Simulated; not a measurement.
## MgTe, space group Fm-3m: a charge-density difference against the sublattices

Program: an electronic-structure code, Python API.

`drho.py`
```python
import warnings

import dft
import numpy as np

vectors0 = np.array([
    [0.0, 2.972395, 2.972395],
    [2.972395, 0.0, 2.972395],
    [2.972395, 2.972395, 0.0],
])
sites = [
    ("Mg", [0.0, 0.0, 0.0]),
    ("Te", [0.5, 0.5, 0.5]),
]


def build(cell):
    crystal = dft.Crystal(lattice=dft.Lattice.of(cell))
    for symbol, position in sites:
        crystal = crystal.atom(symbol, position)
    return crystal

warnings.simplefilter("ignore", dft.DeckWarning)

def solve(crystal):
    return (
        crystal.calculation()
        .functional("LDA")
        .occupations("methfessel_paxton", width=0.2)
        .scf(tolerance=1e-06)
        .basis(460, grid_basis="typed")
        .kpoints(5, 5, 5)
        .density()
        .run(threads=1)
    )


whole = solve(build(vectors0))
difference = whole.density().channels[0].density_e_per_ang3.copy()
binding = whole.report["free_energy_ev"]
for element in ["Mg", "Te"]:
    part = dft.Crystal(lattice=dft.Lattice.of(vectors0))
    for symbol, position in sites:
        if symbol == element:
            part = part.atom(symbol, position)
    alone = solve(part)
    difference -= alone.density().channels[0].density_e_per_ang3
    binding -= alone.report["free_energy_ev"]
    print(f"{element} sublattice: {alone.report['n_electrons']:g} electrons, {alone.report['n_iterations']} iterations")

voxel = abs(np.linalg.det(vectors0)) / difference.size
print(f"energy of the crystal less its unpolarised sublattices: {binding / len(sites):.4f} eV/atom")
print(f"net charge of the difference {difference.sum() * voxel:.5f} e, charge moved {0.5 * np.abs(difference).sum() * voxel:.3f} e")
print(f"extremes {difference.min():.4f} and {difference.max():.4f} e/A^3")
for (symbol, position) in sites:
    index = tuple(int(round(p * n)) % n for p, n in zip(position, difference.shape))
    print(f"  change of the pseudo-density at the grid point nearest {symbol}: {difference[index]:+.4f} e/A^3")
profile = difference.mean(axis=(0, 1))
print("planar mean along the third vector:", np.round(profile[:: max(len(profile) // 12, 1)], 4))
```

```console
$ python drho.py
RunWarning: on these k-points the computed levels leave a gap of 0.7215 eV at the electron count, 3.6 widths of the methfessel_paxton smearing (0.2000 eV); against the step filling of these same bands (every level under the gap full, every level over it empty) smearing changes F+E_penalty+E_count by +0.119 meV and its [...]
Mg sublattice: 10 electrons, 5 iterations
Te sublattice: 16 electrons, 5 iterations
energy of the crystal less its unpolarised sublattices: -2.2062 eV/atom
net charge of the difference 0.00000 e, charge moved 0.443 e
extremes -0.0337 and 0.0636 e/A^3
  change of the pseudo-density at the grid point nearest Mg: -0.0202 e/A^3
  change of the pseudo-density at the grid point nearest Te: +0.0269 e/A^3
planar mean along the third vector: [-0.0141 -0.0116 -0.0055  0.0017  0.0066  0.0072  0.0052  0.0035  0.0035
  0.0052  0.0072  0.0066  0.0017 -0.0055 -0.0116]
```
(Warnings from the package without file and line, shortened.)

Reading the output:
- The settings weren't tested for convergence.
- Grid values close to the nuclei reflect the PAW or pseudopotential construction, not the all-electron fields.
- The structure comes from a database of computed cells and needn't be a stable or known phase.
- Charge moved counts every rearrangement, bonding and polarisation too, and is no transfer between atoms; the bare sublattices are artificial references. Values near the nuclei depend on the potentials.
- The script silences the warnings on its input, which a real study should read.
- The whole script took 2.2 s on 1 thread of Arm Neoverse V1 (shared host), peak memory 0.34 GiB.

(Lines on the test bed's own set-up are left out of the output.)
